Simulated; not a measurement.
TiOs:

```
Os Ti
1.0
     3.08000    0.00000    0.00000
     0.00000    3.08000    0.00000
     0.00000    0.00000    3.08000
Os Ti
1 1
Cartesian
  0.0000 0.0000 0.0000
  1.5400 1.5400 1.5400
```

Base run:

| Quantity | Value |
| --- | --- |
| Program | unnamed code |
| Functional | PBE0 |
| Potentials or basis | built-in PAW |
| Cutoff | 420 eV (not typed: the program's choice for these potentials) |
| k mesh | 5 × 5 × 5 |
| Occupations | fermi-dirac, width 0.05 eV |
| Spin | no spin polarisation |

Its results: band gap on the k mesh 1.13 eV, direct; pressure -1.4 GPa.

**Question.** The run is repeated on the same cell with these changes: functional from PBE0 to HSE06. What comes out?

**Answer.** Band gap on the k mesh 0.49 eV, direct; pressure -1.6 GPa.

Caveats: odd divisions of the mesh miss points on the zone boundary, where band edges often lie, so the gap on the mesh can be too wide; spin-orbit coupling is left out, which moves the levels of the heavy elements; the PAW data sets come from PBE, with cores solved anew for the run's functional, which leaves a small shift of forces and pressure; the density of states is complete only up to the lowest level of the last band computed; the thresholds are loose for stress.

A k mesh can miss the band edges.

Run times: of two timed runs behind this (inputs of 2 atoms), the shorter needed 13 s of wall time and the longer 16 s, on 2 threads of Arm Neoverse V1. Launch command: `dft run input.yaml --threads 2 --pin off --max-ram 5632MiB --backend cpu --events-out ev --progress --plain --runs-dir out`. The hosts were shared, and the program was a development build.
